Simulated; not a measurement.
All numbers below come from DFT PBE, scalar-relativistic, plane waves, PAW. All cells share a 420 eV cutoff and Γ-centred k meshes spaced at most about 0.3 Å⁻¹ (2π included). No spin polarisation.

These are static total energies at zero pressure.

Question: Which of these relaxed structures of CdS is the lowest in energy?
A.

```
CELL_PARAMETERS angstrom
7.20800 0.00000 0.00000
0.00000 7.20800 0.00000
0.00000 0.00000 4.21201
ATOMIC_POSITIONS crystal
Cd 0.67868 0.67868 0.00000
Cd 0.17868 0.82132 0.50000
Cd 0.82132 0.17868 0.50000
Cd 0.32132 0.32132 0.00000
S 0.81750 0.81750 0.50000
S 0.18250 0.18250 0.50000
S 0.68250 0.31750 0.00000
S 0.31750 0.68250 0.00000
```

B.

```
CELL_PARAMETERS angstrom
0.00000 2.96321 2.96321
2.96321 0.00000 2.96321
2.96321 2.96321 0.00000
ATOMIC_POSITIONS crystal
Cd 0.00000 0.00000 0.00000
S 0.75000 0.75000 0.75000
```

Answer: B. The other, A, lies 28 meV/atom higher. Forms: B zinc blende type, F-43m; A P4_2/mnm. Counting S atoms around Cd (those within 1.25 times the shortest such distance or 1.15 times the sum of covalent radii): B has Cd 4; A has Cd 4. Origin: A, invented; B, reached from a cell as deposited in COD, among other starts. Shaken at random and relaxed again, A came back. The lowest form computed isn't among them: it has the wurtzite type, space group P6_3mc (No. 186), 26.0 Å³/atom, is reached from a cell as deposited in COD and lies 1 meV/atom below the best shown.

Cells without such a test can be saddle points. Some structure types and database cells were kept out of the candidates from the start, so a known form may be missing.
